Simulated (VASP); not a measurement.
# KFeF3: relaxation of cell and atoms with LDA

KFeF3:

```xyz
5
Lattice="4.1198 0.0000 0.0000 0.0000 4.1198 0.0000 0.0000 0.0000 4.1198" Properties=species:S:1:pos:R:3 pbc="T T T"
Fe    0.0000    0.0000    0.0000
K     2.0599    2.0599    2.0599
F     0.0000    0.0000    2.0599
F     0.0000    2.0599    0.0000
F     2.0599    0.0000    0.0000
```

* Program: VASP 6.6.1
* Task: relaxation of cell and atoms
* Functional: LDA
* Potentials or basis: VASP PAW LDA potentials, release 64 (Fe, K_sv, F)
* Cutoff: 600 eV
* k mesh: 7 × 7 × 7
* Occupations: fermi-dirac, width 0.05 eV
* Spin: collinear spin, ferromagnetic start
* Starting moments: [3.0, 0.0, 0.0, 0.0, 0.0] μB
* Further INCAR settings: ALGO = Fast; EDIFF = 1e-06; IBRION = 2; EDIFFG = -0.005; NSW = 40; ISIF = 3

```json
{
 "Relaxed volume": "12.85 Å³/atom",
 "Relaxed cell": "a = 4.005 Å, b = 4.005 Å, c = 4.005 Å, α = 90.00°, β = 90.00°, γ = 90.00°",
 "Space group after relaxing (to 0.05 Å)": "Pm-3m (No. 221)",
 "Energy gained by relaxing": "25.6 meV/atom",
 "Ionic steps": "2",
 "Pressure after relaxing": "0.0 GPa",
 "Band gap on the k mesh": "none (metal or under the smearing width)",
 "Net moment": "4.00 μB per cell",
 "Site moments": "Fe +3.62; K -0.00; F +0.10 μB",
 "Valence electrons inside the program's atomic spheres": "Fe 6.85; K 7.55; F 6.07"
}
```

The path:
```
step  energy change (eV)  largest force (eV/Å)  pressure (GPa)  volume (Å³)
   1              0.0000                0.0000           -6.61        69.92
   2             -0.1282                0.0000           -0.03        64.25
```

Final structure:
```
Fe K F
1.0
     4.00511    0.00000    0.00000
     0.00000    4.00511    0.00000
     0.00000    0.00000    4.00511
Fe K F
1 1 3
Direct
  0.00000 0.00000 0.00000
  0.50000 0.50000 0.50000
  0.00000 0.00000 0.50000
  0.00000 0.50000 0.00000
  0.50000 0.00000 0.00000
```

Levels at points of the mesh, in eV from the Fermi level:
Spin up:
```
           k point  band 17  band 18  band 19  band 20  band 21  band 22  band 23  band 24  band 25
(0.00, 0.00, 0.00)    -3.38    -3.38    -3.38    -2.87    -2.87     1.41     4.68     4.68     7.40
```
Spin down:
```tsv
k point	band 14	band 15	band 16	band 17	band 18	band 19	band 20	band 21
(0.00, 0.00, 0.00)	-5.57	-5.57	-5.57	-0.48	-0.48	-0.48	0.64	0.64
```

Run time: 110 s on 1 thread of Intel(R) Xeon(R) 6975P-C (Granite Rapids) (shared host), peak memory 0.24 GiB.

Caveat: a cell with one magnetic atom can't hold antiferromagnetic order, which such compounds often take; semilocal functionals often make such compounds metallic where correlation or magnetic order opens a gap, which also shifts bond lengths. With open d or f shells a metallic result of LDA can be an artefact of self-interaction; +U or a hybrid may open a gap.
